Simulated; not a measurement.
**SnP: strain energy, fitted**

SnP, Fm-3m, a = 5.591 Å. The structure is a Materials Project entry; whether it is the stable form wasn't checked. The program: PBE, PAW, 420 eV, Γ-centred 10×10×8 mesh on 4 atoms, Gaussian smearing 0.10 eV; no spin polarisation. Series: equal strain along all axes, cell held, atoms fixed by symmetry; x is the strain in per cent. y is the free energy over the unstrained cell, V0 = 21.850 Å³/atom.

| x (%) | y (meV/atom) |
| --- | --- |
| -3.0 | 46.97 |
| -2.0 | 20.51 |
| -1.0 | ? |
| 0.0 | 0.00 |
| 1.0 | 4.02 |
| 2.0 | 16.25 |
| 3.0 | 35.78 |

**Question.** Fit y = c2 x² + c3 x³ to the other rows, turn c2 into a modulus, and predict the missing energy.

**Answer.** Least squares on the rows shown. y = 4.5950 x² − 0.21221 x³. In eV per unit strain² c2 is 45.95; the stiffness is B for this strain (E = 9/2 B V0 ε², shape held): 2 × 45.95 × 160.2 / (9 × 21.850) = 75 GPa. The unstrained cell keeps some stress along the strain, worth a slope of -0.41 meV/atom per %, which the form leaves out. At x = -1.0 the fit asked for gives 4.81 meV/atom. The run gave 5.18 meV/atom, so the fit is 0.37 meV/atom too low, within twice the rms miss on the fitted rows (0.33 meV/atom).

Timing: 7 of the runs behind this (PBE single point; inputs of 4 atoms) needed 9.9 to 15 s of wall time each (median 11 s), on one thread (processor not recorded). The program was a development build.
